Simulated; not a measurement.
# ReSe2 (P-1): further runs, part 2 of 2

The steps go on from the part before.

### Step 4. Single point, revPBE+D3(BJ), 19.86 Å³/atom (volume scaled by 0.96)

Contents of input.yaml:

```yaml
crystal:
  lattice:
    - [6.5172120276, 0.0, 0.0]
    - [-3.2066124125, 5.8015865951, 0.0]
    - [-1.7097630843, -1.1858255183, 6.3016466247]
  atoms:
    - { symbol: Re, position: [0.2526, 0.6973, 0.5057] }
    - { symbol: Re, position: [0.7474, 0.3027, 0.4943] }
    - { symbol: Re, position: [0.6962, 0.698, 0.5063] }
    - { symbol: Re, position: [0.3038, 0.302, 0.4937] }
    - { symbol: Se, position: [0.0107, 0.8779, 0.2911] }
    - { symbol: Se, position: [0.9893, 0.1221, 0.7089] }
    - { symbol: Se, position: [0.017, 0.638, 0.778] }
    - { symbol: Se, position: [0.983, 0.362, 0.222] }
    - { symbol: Se, position: [0.5125, 0.64, 0.7772] }
    - { symbol: Se, position: [0.4875, 0.36, 0.2228] }
    - { symbol: Se, position: [0.5107, 0.8779, 0.2911] }
    - { symbol: Se, position: [0.4893, 0.1221, 0.7089] }
hamiltonian:
  xc: revpbe
  pseudopotentials: { kind: paw }
  dispersion: d3bj
kpoints:
  mp_grid: { grid: [5, 5, 4] }
scf:
  occupations: { method: fermi_dirac, width: 0.05 }
output:
  forces: true
  stress: true
  eigenvalues: true
```

On the command line:

```
> dft run input.yaml --threads 2 --pin off --max-ram 5120MiB --backend cpu --events-out ev --progress --plain --runs-dir out
```

Wall time 49 s (2 threads of AMD EPYC 7R43 (Zen 3), shared host); peak memory 1.2 GiB.

The run converged. Its results:

| Property | Result |
| --- | --- |
| Free energy | -87308.8369 eV |
| Pressure | 9.2 GPa |
| Largest force | 4.174 eV/Å |
| Band gap on the k mesh | 0.75 eV, indirect (least direct gap 0.92 eV) |

Caveat: odd divisions of the mesh miss points on the zone boundary, where band edges often lie, so the gap on the mesh can be too wide; spin-orbit coupling is left out, which moves the levels of the heavy elements; the PAW data sets come from PBE, with cores solved anew for the run's functional, which leaves a small shift of forces and pressure; forces of over 1 eV/Å show positions far from the minimum, so gaps and moduli don't describe the material at rest.

### Step 5. Single point, revPBE+D3(BJ), 20.27 Å³/atom (volume scaled by 0.98)

Edit input.yaml of step 4 so:

```diff
@@ -2,5 +2,5 @@
   lattice:
-    - [6.5172120276, 0.0, 0.0]
-    - [-3.2066124125, 5.8015865951, 0.0]
-    - [-1.7097630843, -1.1858255183, 6.3016466247]
+    - [6.5621597378, 0.0, 0.0]
+    - [-3.2287276798, 5.8415988015, 0.0]
+    - [-1.7215549265, -1.1940038838, 6.34510763]
   atoms:
```

On the command line:

```
> dft run input.yaml --threads 2 --pin off --max-ram 5120MiB --backend cpu --events-out ev --progress --plain --runs-dir out
```

Wall time 50 s (2 threads of AMD EPYC 7R43 (Zen 3), shared host); peak memory 1.3 GiB.

Results (log left out):

```yaml
Free_energy: -87309.0663 eV
Pressure: 5.7 GPa
Largest_force: 3.586 eV/Å
Band_gap_on_the_k_mesh: 0.74 eV, indirect (least direct gap 0.91 eV)
```

Caveat: odd divisions of the mesh miss points on the zone boundary, where band edges often lie, so the gap on the mesh can be too wide; spin-orbit coupling is left out, which moves the levels of the heavy elements; the PAW data sets come from PBE, with cores solved anew for the run's functional, which leaves a small shift of forces and pressure; forces of over 1 eV/Å show positions far from the minimum, so gaps and moduli don't describe the material at rest.

### Step 6. Single point, revPBE+D3(BJ), 20.68 Å³/atom

Edit input.yaml of step 5 so:

```diff
@@ -2,5 +2,5 @@
   lattice:
-    - [6.5621597378, 0.0, 0.0]
-    - [-3.2287276798, 5.8415988015, 0.0]
-    - [-1.7215549265, -1.1940038838, 6.34510763]
+    - [6.6065, 0.0, 0.0]
+    - [-3.2505440691, 5.881070261, 0.0]
+    - [-1.7331874072, -1.2020717223, 6.3879812794]
   atoms:
```

Potentials or basis: built-in PAW.

On the command line:

```
> dft run input.yaml --threads 2 --pin off --max-ram 5120MiB --backend cpu --events-out ev --progress --plain --runs-dir out
```

Wall time 50 s (2 threads of AMD EPYC 7R43 (Zen 3), shared host); peak memory 1.3 GiB.

Results (log left out):

```
Free energy            : -87309.1922 eV
Pressure               : 2.5 GPa
Largest force          : 3.046 eV/Å
Band gap on the k mesh : 0.73 eV, indirect (least direct gap 0.90 eV)
```

Caveat: odd divisions of the mesh miss points on the zone boundary, where band edges often lie, so the gap on the mesh can be too wide; spin-orbit coupling is left out, which moves the levels of the heavy elements; the PAW data sets come from PBE, with cores solved anew for the run's functional, which leaves a small shift of forces and pressure; forces of over 1 eV/Å show positions far from the minimum, so gaps and moduli don't describe the material at rest.

### Step 7. Single point, revPBE+D3(BJ), 21.10 Å³/atom (volume scaled by 1.02)

Edit input.yaml of step 6 so:

```diff
@@ -2,5 +2,5 @@
   lattice:
-    - [6.6065, 0.0, 0.0]
-    - [-3.2505440691, 5.881070261, 0.0]
-    - [-1.7331874072, -1.2020717223, 6.3879812794]
+    - [6.6502529307, 0.0, 0.0]
+    - [-3.2720714784, 5.9200188812, 0.0]
+    - [-1.744665804, -1.2100326942, 6.4302870241]
   atoms:
```

On the command line:

```
> dft run input.yaml --threads 2 --pin off --max-ram 5120MiB --backend cpu --events-out ev --progress --plain --runs-dir out
```

Wall time 48 s (2 threads of AMD EPYC 7R43 (Zen 3), shared host); peak memory 1.3 GiB.

Results (log left out):

* Free energy: -87309.2251 eV
* Pressure: -0.3 GPa
* Largest force: 2.554 eV/Å
* Band gap on the k mesh: 0.72 eV, indirect (least direct gap 0.88 eV)

Caveat: odd divisions of the mesh miss points on the zone boundary, where band edges often lie, so the gap on the mesh can be too wide; spin-orbit coupling is left out, which moves the levels of the heavy elements; the PAW data sets come from PBE, with cores solved anew for the run's functional, which leaves a small shift of forces and pressure; forces of over 1 eV/Å show positions far from the minimum, so gaps and moduli don't describe the material at rest.

### Step 8. Single point, revPBE+D3(BJ), 21.51 Å³/atom (volume scaled by 1.04)

Edit input.yaml of step 7 so:

```diff
@@ -2,5 +2,5 @@
   lattice:
-    - [6.6502529307, 0.0, 0.0]
-    - [-3.2720714784, 5.9200188812, 0.0]
-    - [-1.744665804, -1.2100326942, 6.4302870241]
+    - [6.6934376013, 0.0, 0.0]
+    - [-3.2933192911, 5.9584616395, 0.0]
+    - [-1.7559951202, -1.2178902695, 6.4720433047]
   atoms:
@@ -30 +30,5 @@
   eigenvalues: true
+  write_density: true
+  write_potential: true
+  elf: true
+  volumetric_format: npy
```

On the command line:

```
> dft run input.yaml --threads 2 --pin off --max-ram 5120MiB --backend cpu --events-out ev --progress --plain --runs-dir out
```

Wall time 85 s (2 threads of AMD EPYC 7R43 (Zen 3), shared host); peak memory 1.3 GiB.

The run converged. Its results:

```yaml
Free_energy: -87309.1748 eV
Pressure: -2.9 GPa
Largest_force: 2.110 eV/Å
Band_gap_on_the_k_mesh: 0.71 eV, indirect (least direct gap 0.87 eV)
```

Caveat: odd divisions of the mesh miss points on the zone boundary, where band edges often lie, so the gap on the mesh can be too wide; spin-orbit coupling is left out, which moves the levels of the heavy elements; the PAW data sets come from PBE, with cores solved anew for the run's functional, which leaves a small shift of forces and pressure; forces of over 1 eV/Å show positions far from the minimum, so gaps and moduli don't describe the material at rest.

### Step 9. Single point, revPBE+D3(BJ), 21.92 Å³/atom (volume scaled by 1.06)

Edit input.yaml of step 8 so:

```diff
@@ -2,5 +2,5 @@
   lattice:
-    - [6.6934376013, 0.0, 0.0]
-    - [-3.2933192911, 5.9584616395, 0.0]
-    - [-1.7559951202, -1.2178902695, 6.4720433047]
+    - [6.7360721113, 0.0, 0.0]
+    - [-3.3142964127, 5.9964146477, 0.0]
+    - [-1.767180104, -1.2256477415, 6.5132676219]
   atoms:
@@ -30,5 +30 @@
   eigenvalues: true
-  write_density: true
-  write_potential: true
-  elf: true
-  volumetric_format: npy
```

Potentials or basis: built-in PAW.

On the command line:

```
> dft run input.yaml --threads 2 --pin off --max-ram 5120MiB --backend cpu --events-out ev --progress --plain --runs-dir out
```

Wall time 50 s (2 threads of AMD EPYC 7R43 (Zen 3), shared host); peak memory 1.3 GiB.

It converged, with:

| Property | Result |
| --- | --- |
| Free energy | -87309.0498 eV |
| Pressure | -5.2 GPa |
| Largest force | 1.717 eV/Å |
| Band gap on the k mesh | 0.70 eV, indirect (least direct gap 0.85 eV) |

Caveat: odd divisions of the mesh miss points on the zone boundary, where band edges often lie, so the gap on the mesh can be too wide; spin-orbit coupling is left out, which moves the levels of the heavy elements; the PAW data sets come from PBE, with cores solved anew for the run's functional, which leaves a small shift of forces and pressure; forces of over 1 eV/Å show positions far from the minimum, so gaps and moduli don't describe the material at rest.

### Step 10. Equation of state, revPBE+D3(BJ)

Potentials or basis: built-in PAW.

This step only gathers the single runs of the series.

What came out:

| Property | Result |
| --- | --- |
| Equilibrium volume | 21.05 Å³/atom |
| Bulk modulus at fixed shape and positions | 138 GPa |
| Pressure derivative of the bulk modulus | 4.5 |

Energy against volume, from the lowest point:
```
volume (Å³/atom)  energy (meV/atom)
          19.442              61.11
          19.856              32.36
          20.269              13.23
          20.683               2.75
          21.096               0.00
          21.510               4.19
          21.924              14.61
```

Caveat: the potentials were made for another functional, which shifts forces and pressure; the cell was scaled at fixed shape and fractional positions, which overstates the stiffness of a crystal with free parameters, most of all of layers and chains. Spin-orbit coupling is left out, which matters for the levels of Re.

### Step 11. Band structure, PBE

Edit input.yaml of step 9 so:

```diff
@@ -2,5 +2,5 @@
   lattice:
-    - [6.7360721113, 0.0, 0.0]
-    - [-3.3142964127, 5.9964146477, 0.0]
-    - [-1.767180104, -1.2256477415, 6.5132676219]
+    - [6.6065, 0.0, 0.0]
+    - [-3.2505440691, 5.881070261, 0.0]
+    - [-1.7331874072, -1.2020717223, 6.3879812794]
   atoms:
@@ -19,9 +19,16 @@
 hamiltonian:
-  xc: revpbe
-  pseudopotentials: { kind: paw }
-  dispersion: d3bj
+  xc: pbe
+  pseudopotentials: { kind: paw, source: jth }
 kpoints:
   mp_grid: { grid: [5, 5, 4] }
+  band_path:
+    path:
+      - [[0.0, 0.0, -0.5], [0.0, 0.0, 0.0], [0.0, 0.5, 0.0]]
+      - [[0.0, 0.5, -0.5], [0.0, 0.0, 0.0], [0.5, -0.5, 0.0]]
+      - [[0.5, -0.5, -0.5], [0.0, 0.0, 0.0], [0.5, 0.0, 0.0]]
+      - [[0.5, 0.0, -0.5], [0.0, 0.0, 0.0]]
+    npoints: 10
 scf:
   occupations: { method: fermi_dirac, width: 0.05 }
+  n_extra_bands: 30
 output:
@@ -30 +37,2 @@
   eigenvalues: true
+  fatbands: false
```

Potentials or basis: JTH PAW.

On the command line:

```
> dft run input.yaml --threads 2 --pin off --max-ram 5120MiB --backend cpu --events-out ev --progress --plain --runs-dir out
```

It took 5.4 min on 2 threads of AMD EPYC 7R43 (Zen 3), shared host; peak memory 4.3 GiB.

It converged, with:

```yaml
Free_energy: -63910.0532 eV
Pressure: 7.6 GPa
Largest_force: 3.046 eV/Å
Band_gap_on_the_k_mesh: 0.72 eV, indirect (least direct gap 0.89 eV)
Band_gap_along_the_path: 0.71 eV, indirect (least direct gap 0.95 eV)
```

Forces on the atoms (eV/Å):
```
Re  -1.315 -0.938 -0.977
Re   1.315  0.938  0.977
Re   1.605  0.970  0.176
Re  -1.605 -0.970 -0.176
Se   0.140 -0.566  0.394
Se  -0.140  0.566 -0.394
Se  -0.302  0.546 -0.739
Se   0.302 -0.546  0.739
Se   0.624 -0.969  2.820
Se  -0.624  0.969 -2.820
Se  -0.403  1.456 -1.779
Se   0.403 -1.456  1.779
```

Stress tensor (GPa, compression positive):
```
 5.68 -1.21  1.31
-1.21  7.56 -2.67
 1.31 -2.67  9.57
```

Levels at the corners of the path, in eV from the valence-band top:
| point | band 51 | band 52 | band 53 | band 54 | band 55 | band 56 | band 57 | band 58 |
| --- | --- | --- | --- | --- | --- | --- | --- | --- |
| X | -0.77 | -0.73 | -0.28 | -0.19 | 0.76 | 1.45 | 1.46 | 1.53 |
| Γ | -0.93 | -0.34 | -0.23 | -0.19 | 1.07 | 1.44 | 1.44 | 1.65 |
| Y | -1.41 | -1.05 | -0.66 | -0.23 | 1.11 | 1.12 | 1.31 | 1.59 |
| L | -1.39 | -0.77 | -0.53 | -0.40 | 0.98 | 1.30 | 1.34 | 1.57 |
| Γ | -0.93 | -0.34 | -0.23 | -0.19 | 1.07 | 1.44 | 1.44 | 1.65 |
| Z | -0.95 | -0.87 | -0.82 | -0.48 | 0.71 | 1.14 | 1.34 | 1.39 |
| N | -1.40 | -0.97 | -0.72 | -0.33 | 0.84 | 1.22 | 1.30 | 1.67 |
| Γ | -0.93 | -0.34 | -0.23 | -0.19 | 1.07 | 1.44 | 1.44 | 1.65 |
| M | -1.22 | -1.15 | -0.63 | -0.20 | 0.95 | 1.11 | 1.21 | 1.40 |
| R | -0.92 | -0.89 | -0.51 | -0.06 | 1.11 | 1.17 | 1.24 | 1.40 |
| Γ | -0.93 | -0.34 | -0.23 | -0.19 | 1.07 | 1.44 | 1.44 | 1.65 |

Caveat: spin-orbit coupling is left out, which moves the levels of the heavy elements; forces of over 1 eV/Å show positions far from the minimum, so gaps and moduli don't describe the material at rest. Expect the measured gap to be larger: semilocal functionals such as PBE lack the derivative discontinuity.

### Step 12. Overview

```csv
task,level,potentials or basis,U,cutoff (eV),points for each segment of the path,hubbard projectors,double counting,gap on the mesh (eV),pressure (GPa),largest force (eV/Å)
band structure,PBE+U,built-in PAW,Re d U = 5.3 eV,420,10,ortho-atomic (the default),fll (the default),0.65,6.7,2.74
equation of state,revPBE+D3(BJ),built-in PAW,-,420,-,-,-,-,-,-
band structure,PBE,JTH PAW,-,1290,10,-,-,0.72,7.6,3.05
```

Alike in all rows: no spin polarisation; cell as given; k mesh 5 × 5 × 4; smearing fermi-dirac 0.05 eV.

Caveats: spin-orbit coupling is left out, which moves the levels of the heavy elements (some runs); forces of over 1 eV/Å show positions far from the minimum, so gaps and moduli don't describe the material at rest (some runs); the potentials were made for another functional, which shifts forces and pressure (some runs); the cell was scaled at fixed shape and fractional positions, which overstates the stiffness of a crystal with free parameters, most of all of layers and chains (some runs).

Total energies depend on the potentials used, so only differences within one code and one set of settings carry meaning.
